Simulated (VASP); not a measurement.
Here is a VASP 6.6.1 calculation.

INCAR

```
  ALGO = Fast
  EDIFF = 1E-6
  ENCUT = 520
  GGA = PS
  ISIF = 2
  ISMEAR = 0
  LASPH = T
  LCHARG = T
  LELF = T
  LREAL = F
  LVHAR = T
  LWAVE = F
  NBANDS = 38
  NELM = 100
  PREC = Accurate
  SIGMA = 0.1
```

KPOINTS

```
k-points
0
Gamma
  4 4 4
```

The input POSCAR:

```
BaS3
1.0
    6.9519550500      0.0000000000      0.0000000000
    0.0000000000      6.9519550500      0.0000000000
    0.0000000000      0.0000000000      4.2160114900
Ba S
2 6
Direct
    0.5000000000      0.5000000000      0.0000000000
    0.0000000000      0.0000000000      0.0000000000
    0.6778791300      0.8221208700      0.4751871600
    0.8221208700      0.3221208700      0.5248128400
    0.5000000000      0.0000000000      0.2115096000
    0.0000000000      0.5000000000      0.7884904000
    0.3221208700      0.1778791300      0.4751871600
    0.1778791300      0.6778791300      0.5248128400
```

Potentials or basis: VASP PAW PBE potentials, release 64 (Ba_sv, S).

The run is started by

```bash
$ cat potpaw_PBE.64/Ba_sv/POTCAR potpaw_PBE.64/S/POTCAR > POTCAR
$ mpirun -np 1 vasp_std > vasp.out
```

**Question.** What does it give for the pressure?

**Answer.** -1.8 GPa.

**Question.** What does it give for the largest force?

**Answer.** 0.158 eV/Å.

**Question.** Estimate the band gap on the k mesh.

**Answer.** 1.35 eV, direct.

Forces in eV/Å, atoms in the order of the input:
```
Ba   0.000  0.000  0.000
Ba   0.000  0.000  0.000
S    0.097 -0.097  0.077
S   -0.097 -0.097 -0.077
S    0.000  0.000 -0.137
S    0.000  0.000  0.137
S   -0.097  0.097  0.077
S    0.097  0.097 -0.077
```

Caveat: the PAW data sets were made with another functional, which shifts forces and pressure a little; spin-orbit coupling is left out, which moves the levels of the heavy elements. A k mesh can miss the band edges.

Run time: the PBEsol single point behind this (8 atoms in its input) took 3.4 min of wall time on one MPI rank of Intel Xeon Platinum 8375C (Ice Lake). The host was shared with other jobs.
